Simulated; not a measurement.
An 8-atom cell of OsSi (P2_13) from a materials database, relaxed with r2SCAN. The symmetry is P2_13 (No. 198, cubic); conventional cell a = 4.758 Å, 13.46 Å³ an atom. Si has 7 Os at 2.37–2.77 Å; Os has 7 Si at 2.37–2.77 Å.

```
Si Os
1.0
     4.75780    0.00000    0.00000
     0.00000    4.75780    0.00000
     0.00000    0.00000    4.75780
Si Os
4 4
Direct
  0.16445 0.33555 0.66445
  0.33555 0.66445 0.16445
  0.66445 0.16445 0.33555
  0.83555 0.83555 0.83555
  0.87640 0.62360 0.37640
  0.62360 0.37640 0.87640
  0.37640 0.87640 0.62360
  0.12360 0.12360 0.12360
```

3 runs of a PAW code on this cell differ in the functional (and in the settings that go with it). Levels are in eV from each run's valence top; v1 is the last filled band, c1 the first empty one.

Run A, mean stress -3.3 GPa (compression positive):

| point | v2 | v1 | c1 | c2 |
| --- | --- | --- | --- | --- |
| Γ | -0.35 | -0.35 | 2.18 | 2.18 |
| M | -1.08 | -1.08 | 1.95 | 1.95 |
| R | -1.31 | -1.31 | 1.73 | 1.73 |
| X | -0.24 | -0.24 | 1.23 | 1.23 |

Run B, mean stress 0.0 GPa (compression positive):

| point | v2 | v1 | c1 | c2 |
| --- | --- | --- | --- | --- |
| Γ | -0.21 | -0.21 | 1.59 | 1.59 |
| M | -0.94 | -0.94 | 1.39 | 1.39 |
| R | -1.24 | -1.24 | 1.14 | 1.14 |
| X | -0.21 | -0.21 | 0.68 | 0.68 |

Run C, mean stress -3.3 GPa (compression positive):

| point | v2 | v1 | c1 | c2 |
| --- | --- | --- | --- | --- |
| Γ | -0.37 | -0.37 | 2.89 | 2.89 |
| M | -1.11 | -1.11 | 2.66 | 2.66 |
| R | -1.32 | -1.32 | 2.42 | 2.42 |
| X | -0.24 | -0.24 | 1.92 | 1.92 |

Problem. Match the runs to r2SCAN, HSE06, PBE0.

Solution. A is HSE06, B is r2SCAN, C is PBE0. In order of the gap: r2SCAN 0.62, HSE06 1.15, PBE0 1.83 eV. The stress vanishes for r2SCAN, which relaxed the cell.

No spin polarisation and no zero-point or thermal motion.

Spin-orbit coupling is left out, which matters wherever the heavy atoms make up the band edges.

The program warns that its thresholds are loose for a hybrid's stress.

The meshes of the hybrids are coarse, so their gaps aren't converged to the digits shown.

Wall times with 8 atoms in the input: PBE band structure, 8.4 s; r2SCAN single point, 8.5 s; PBE relaxation, 15 s; r2SCAN relaxation, 33 s; HSE06 single point, 94 s; PBE0 single point, 99 s. They ran on 4 threads of Arm Neoverse V1. Launch command: `dft run input.yaml --threads 4 --pin off --max-ram 5529MiB --backend cpu --events-out ev --progress --plain --runs-dir out`. Each time covers all that its run computed. The hosts were shared, so the times are rough. The program was a development build.
